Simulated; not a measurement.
Crystal: GdAg.

```
Gd Ag
1.0
     3.65300    0.00000    0.00000
     0.00000    3.65300    0.00000
     0.00000    0.00000    3.65300
Gd Ag
1 1
Direct
  0.50000 0.50000 0.50000
  0.00000 0.00000 0.00000
```

Alike in all runs: program unnamed; functional PBEsol; potentials or basis built-in PAW; cutoff 420 eV (not typed: the program's choice for these potentials); k mesh 7 × 7 × 7; occupations fermi-dirac, width 0.05 eV.

Starts and where they ended:

```tsv
start	free energy over the lowest (meV/atom)	net moment (μB)	site or absolute moments (μB)	gap
collinear spin, ferromagnetic start of up to 7 μB	0.0	7.29	Gd +7.03; Ag +0.04	none (metal or under the smearing width)
no spin polarisation	3635.7	-	-	none (metal or under the smearing width)
collinear spin, ferromagnetic start of up to 8.5 μB	0.0	7.29	Gd +7.03; Ag +0.04	none (metal or under the smearing width)
collinear spin, random start of up to 1.17 μB	0.0	-7.29	Gd -7.03; Ag -0.04	none (metal or under the smearing width)
```

Allowing spin polarisation gains 3636 meV/atom. A still lower state may exist.

Caveats: without U or exact exchange the f levels are misplaced, which can close gaps and shift moments and volumes; spin-orbit coupling is left out, which moves the levels of the heavy elements (some runs).

Timing: 4 timed runs behind this (PBEsol single point; inputs of 2 atoms) took 1 to 3.1 s of wall time each, on 2 threads of Arm Neoverse V2. Launch command: `dft run input.yaml --threads 2 --pin off --max-ram 5632MiB --backend cpu --events-out ev --progress --plain --runs-dir out`. The hosts were shared, so the times are rough. The program was a development build.
